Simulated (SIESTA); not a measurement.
## CuCl2 under changes of volume

One of the cells (46.505 Å³/atom); the others are scaled copies at fixed shape and fractional positions:

```
Cu Cl
1.0
    -2.25486    2.25486    6.85990
     2.25486   -2.25486    6.85990
     2.25486    2.25486   -6.85990
Cu Cl
1 2
Direct
  0.00000 0.00000 0.00000
  0.00000 0.50000 0.50000
  0.50000 0.00000 0.50000
```

Measurements of this composition are mostly on another form, of space group No. 12.

- Program: SIESTA 5.4.2
- Functional: LDA
- Potentials or basis: PseudoDojo 0.4 standard (LDA files)
- Basis: DZP (energy shift 0.003 Ry; two zetas on semicore shells)
- Grid cutoff: 800 Ry
- Energy shift: 0.003 Ry
- k mesh: 8 × 8 × 8
- Occupations: fermi-dirac, width 0.05 eV
- Spin: no spin polarisation

```tsv
volume (Å³/atom)	energy over the lowest point (meV/atom)	pressure (GPa)
43.714	0.00	0.3
44.644	0.05	-0.3
45.574	3.40	-0.8
46.505	9.63	-1.3
47.435	18.45	-1.7
48.365	29.52	-2.1
49.295	?	?
```

Q: What does the run at 49.295 Å³/atom give?

A: Energy over the lowest point 42.57 meV/atom; pressure -2.4 GPa.

Worked out: A Birch-Murnaghan fit of order 3 (a polynomial in V^(-2/3)) to the other rows has its minimum at 44.16 Å³/atom with B0 = V·E''(V) = 29 GPa and B' = 4.8 at fixed shape and positions, which overstates the stiffness. It gives 42.60 meV/atom at 49.295 Å³/atom, against the run's 42.57, and -dE/dV = -2.4 GPa, against -2.4.

Energies are extrapolated to zero smearing.

Caveats: short orbitals over semicore shells can move pressures by several GPa; the basis of atomic orbitals isn't converged, which shifts pressures, moduli and gaps; an odd number of electrons without spin polarisation forces a metal; a magnetic or distorted state may lie lower; the run has no spin polarisation.

Time and hardware: 7 timed runs behind this (LDA single point; inputs of 3 atoms) needed 59 s to 2 min of wall time each (median 1.7 min), on one thread of Intel Xeon at 2.5 GHz (Skylake/Cascade Lake). Launch command: `siesta < CuCl2.fdf > CuCl2.out 2>&1`. The hosts were shared, so the times are rough.
